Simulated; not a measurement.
Band structure of Ta₂Se

```yaml
crystal:
  lattice:
    - [3.37500, 0.00000, 0.00000]
    - [0.00000, 3.37500, 0.00000]
    - [0.00000, 0.00000, 9.83200]
  atoms:
    - { symbol: Ta, position: [0.50000, 0.00000, 0.75530] }
    - { symbol: Ta, position: [0.00000, 0.50000, 0.24470] }
    - { symbol: Ta, position: [0.50000, 0.00000, 0.07760] }
    - { symbol: Ta, position: [0.00000, 0.50000, 0.92240] }
    - { symbol: Se, position: [0.50000, 0.00000, 0.36650] }
    - { symbol: Se, position: [0.00000, 0.50000, 0.63350] }
```

Atoms are numbered in the order listed.

The cell is COD entry 1540056, as deposited and not checked against the literature; nothing was relaxed.

Spin–orbit coupling is left out, though it moves levels of the heavy atoms by tenths of an eV or more.

Method: DFT, PBE, all-electron LAPW, scalar-relativistic.

Settings: a Γ-centred 7×7×3 k mesh, Fermi–Dirac smearing of 0.03 eV, basis error target 0.5 meV/atom, no spin polarisation.

Points in fractions of the reciprocal vectors of this cell: Γ (0, 0, 0), X (0, 0.5, 0), M (0.5, 0.5, 0), Z (0, 0, 0.5), R (0, 0.5, 0.5), A (0.5, 0.5, 0.5). The path joins them by straight lines in the order Γ–X–M–Γ–Z–R–A–Z–X; legs that retrace an earlier one aren't tabulated. Energies are in eV from the Fermi level.

Task: Is there a gap?

Result: None at this level of theory (metallic, semimetallic, or a small gap that the functional closes).

Task: List the levels between -5 and 5 eV at the symmetry points.

Result: 
Γ: -4.21, -4.03, -3.27, -3.21 (×2), -2.66 (×2), -1.27, -0.17, 0.13 (×2), 0.34 (×2), 0.64, 1.20, 1.60, 2.05, 2.38, 2.42 (×2), 2.49, 3.46, 3.68
X: -4.04 (×2), -3.90 (×2), -1.51 (×2), -1.43 (×2), -1.25 (×2), 0.52 (×2), 1.20 (×2), 2.49 (×2), 3.04 (×2), 3.12 (×2), 3.95 (×2)
M: -3.52 (×2), -2.07 (×2), -1.95 (×2), -0.44 (×2), 1.27 (×2), 2.73 (×2), 3.21 (×2), 3.45 (×2), 3.83 (×2), 4.02 (×2), 4.22 (×2)
Z: -4.41, -4.20, -4.06, -3.29, -3.20 (×2), -2.68 (×2), -1.22, -0.17, 0.13 (×2), 0.33 (×2), 0.63, 0.86, 0.90, 1.97, 2.38, 2.53 (×2), 2.96, 3.33, 4.01
R: -3.89 (×2), -3.64 (×2), -2.06 (×2), -1.47 (×2), -1.06 (×2), 0.72 (×2), 1.44 (×2), 2.34 (×2), 2.70 (×2), 2.94 (×2), 4.04 (×2)
A: -3.17 (×2), -2.07 (×2), -1.94 (×2), -0.41 (×2), 0.73 (×2), 2.80 (×2), 3.21 (×2), 3.25 (×2), 3.78 (×2), 4.22 (×2), 4.30 (×2)

Time and hardware: the run behind this (6 atoms in its input) took 2.4 min on 2 threads (processor not recorded). The program was a development build.
